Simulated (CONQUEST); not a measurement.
MgO2 under changes of volume

One of the cells (9.382 Å³/atom); the others are scaled copies at fixed shape and fractional positions:

```
Mg O
1.0
     4.82861    0.00000    0.00000
     0.00000    4.82861    0.00000
     0.00000    0.00000    4.82861
Mg O
4 8
Direct
  0.00000 0.00000 0.00000
  0.50000 0.00000 0.50000
  0.00000 0.50000 0.50000
  0.50000 0.50000 0.00000
  0.08942 0.91058 0.41058
  0.58942 0.08942 0.08942
  0.91058 0.58942 0.91058
  0.41058 0.41058 0.58942
  0.58942 0.58942 0.41058
  0.08942 0.41058 0.08942
  0.41058 0.91058 0.91058
  0.91058 0.08942 0.58942
```

The cell is a database's computed one.

- Program: CONQUEST 1.3
- Functional: PBE
- Potentials or basis: PseudoDojo NC PBE, SZ, grid of 60 × 60 × 60 points
- k mesh: 6 × 6 × 6
- Occupations: fermi-dirac, width 0.05 eV
- Spin: no spin polarisation

```tsv
volume (Å³/atom)	energy over the lowest point (meV/atom)	pressure (GPa)	gap on the mesh (eV)	largest force (eV/Å)
8.819	127.73	31.5	4.34	4.405
9.007	93.85	26.4	4.19	4.101
9.194	?	?	?	?
9.382	42.70	17.6	3.92	3.523
9.569	24.31	13.8	3.79	3.269
9.757	10.25	10.3	3.67	3.015
9.945	0.00	7.2	3.55	2.784
```

What does the run at 9.194 Å³/atom give?

Energy over the lowest point 65.71 meV/atom; pressure 21.6 GPa; gap on the mesh 4.05 eV; largest force 3.806 eV/Å.

Worked out: A Birch-Murnaghan fit of order 3 (a polynomial in V^(-2/3)) to the other rows has no minimum within the range. It gives 65.77 meV/atom at 9.194 Å³/atom, against the run's 65.71, and -dE/dV = 21.8 GPa, against 21.6. A straight line through the other rows of the gap, of slope -6.57 eV per unit of ln V, gives 4.06 eV, against the run's 4.05.

Energies are extrapolated to zero smearing.

Caveats: the atomic basis is small; the basis of atomic orbitals isn't converged, which shifts pressures, moduli and gaps; forces of over 1 eV/Å show positions far from the minimum, so gaps and moduli don't describe the material at rest.

A mesh can miss the band edges.

Timing: 7 timed runs behind this (PBE equation of state) needed 48 to 66 s of wall time each (median 56 s), on one thread of Intel Xeon Platinum 8559C (Emerald Rapids). Launch command: `Conquest`. The hosts were shared with other jobs, which can slow a run.
